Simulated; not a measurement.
Take a crystal in which Te has been replaced by Se on all its sites, with the cell rescaled by a rough guess (in some cases also distorted within its space group) and nothing relaxed:

```
CELL_PARAMETERS angstrom
4.32289 0.00000 0.00000
-2.16144 3.74373 0.00000
0.00000 0.00000 6.40156
ATOMIC_POSITIONS crystal
Mg 0.33333 0.66667 0.00406
Mg 0.66667 0.33333 0.50406
Se 0.33333 0.66667 0.36594
Se 0.66667 0.33333 0.86594
```

The calculation used DFT PBE, scalar-relativistic, plane waves, PAW.

Plane waves to 420 eV, a k mesh through Γ of 6×6×4 on the computed 4-atom cell and Gaussian smearing (0.02 eV); no spin polarisation.

Task: Will this cell want to expand or contract, and how hard?

Result: The pressure is 3.8 GPa (positive in compression), so the cell would expand.

Task: Is it a metal on this mesh?

Result: No: the gap is 2.75 eV, the least direct gap 2.75 eV.

Task: What is its energy against the elements in their standard states?

Result: -1.146 eV/atom at this unrelaxed geometry, with the elements in the same functional.

This wurtzite form isn't the usual stable structure of the compound.

Timing: 3 timed runs behind this (inputs of 2 to 4 atoms) took 5.3 to 13 s of wall time each, on one thread (processor not recorded). Among them: PBE single point, 13 s. Launch command of the longest: `dft run input.yaml --threads 1 --pin off --max-ram 1331MiB --backend cpu --events-out ev --progress --plain --runs-dir out`. The program was a development build.
